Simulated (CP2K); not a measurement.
TiAu in CP2K: convergence with eps scf

Input of the first run (eps scf 1.0E-3); the others differ in this setting and in those tied to it:

tiau_converge.inp

```
&GLOBAL
  PROJECT tiau_converge
  RUN_TYPE ENERGY_FORCE
  PRINT_LEVEL LOW
&END GLOBAL
&FORCE_EVAL
  METHOD QS
  STRESS_TENSOR ANALYTICAL
  &DFT
    BASIS_SET_FILE_NAME BASIS_MOLOPT_UZH
    POTENTIAL_FILE_NAME GTH_POTENTIALS
    &MGRID
      CUTOFF 500
      REL_CUTOFF 60
      NGRIDS 4
    &END MGRID
    &QS
      METHOD GPW
      EPS_DEFAULT 1.0E-9
    &END QS
    &KPOINTS
      SCHEME MONKHORST-PACK 8 8 5
      GAMMA_CENTERED T
      SYMMETRY T
      SYMMETRY_BACKEND SPGLIB
    &END KPOINTS
    &SCF
      SCF_GUESS ATOMIC
      EPS_SCF 1.0E-3
      MAX_SCF 100
      ADDED_MOS 16
      CHOLESKY OFF
      EPS_EIGVAL 1.0E-7
      &DIAGONALIZATION ON
        ALGORITHM STANDARD
      &END DIAGONALIZATION
      &MIXING ON
        METHOD BROYDEN_MIXING
        ALPHA 0.4
        BETA 1.5
        NBUFFER 8
      &END MIXING
      &SMEAR ON
        METHOD FERMI_DIRAC
        ELECTRONIC_TEMPERATURE [K] 116.045
      &END SMEAR
    &END SCF
    &XC
      &XC_FUNCTIONAL
        &LDA_X
        &END LDA_X
        &LDA_C_PW
        &END LDA_C_PW
      &END XC_FUNCTIONAL
    &END XC
    &PRINT
      &KPOINTS ON
      &END KPOINTS
      &MULLIKEN ON
      &END MULLIKEN
      &MO ON
        ENERGIES T
        OCCUPATION_NUMBERS T
        &EACH
          QS_SCF 0
        &END EACH
        ADD_LAST NUMERIC
      &END MO
    &END PRINT
  &END DFT
  &SUBSYS
    &CELL
      ABC 2.9864759274 2.9864759274 4.5540180000
      ALPHA_BETA_GAMMA 90.0000000000 90.0000000000 120.0000000002
      PERIODIC XYZ
    &END CELL
    &COORD
      Au  0.1300236957 1.8048863729 2.2295606865
      Ti  0.0054428524 -0.0476020298 -0.0879289795
    &END COORD
    &KIND Au
      BASIS_SET TZVP-MOLOPT-PBE-GTH-q11
      POTENTIAL GTH-PADE-q11
    &END KIND
    &KIND Ti
      BASIS_SET TZVP-MOLOPT-PBE-GTH-q12
      POTENTIAL GTH-PADE-q12
    &END KIND
    &PRINT
      &ATOMIC_COORDINATES ON
      &END ATOMIC_COORDINATES
      &CELL ON
      &END CELL
      &SYMMETRY ON
      &END SYMMETRY
    &END PRINT
  &END SUBSYS
  &PRINT
    &FORCES ON
    &END FORCES
    &STRESS_TENSOR ON
    &END STRESS_TENSOR
  &END PRINT
&END FORCE_EVAL
```

Potentials or basis: GTH_POTENTIALS Au GTH-PADE-q11, Ti GTH-PADE-q12; TZVP-MOLOPT-PBE-GTH basis.

Launch:

```bash
$ OMP_NUM_THREADS=1 cp2k.psmp -i tiau_converge.inp -o tiau_converge.out
```

The cell isn't the ideal one: atoms moved at random, drawn with an rms of 0.15 Å.

The cell comes from a database or a generator and needn't be the stable form of this composition.

Hardware: 1 thread of Arm Neoverse V1, with other jobs on the host.

```csv
eps scf,"energy less the tightest run, at zero smearing (meV/atom)",SCF cycles,CPU time (s),peak memory (GiB)
1.0E-3,0.00,9,68,0.4
1.0E-4,0.00,11,80,0.41
1.0E-5,0.00,13,92,0.41
1.0E-6,0.00,15,100,0.41
1.0E-7,0.00,16,110,0.41
1.0E-8,0.00,20,130,0.41
```

Against the tightest run, the energy stays within 1 meV/atom from 1.0E-3 on. The tightest run that finished is the yardstick and may itself not be fully converged.

 The run has no spin-orbit coupling, so splittings on Au are missing.
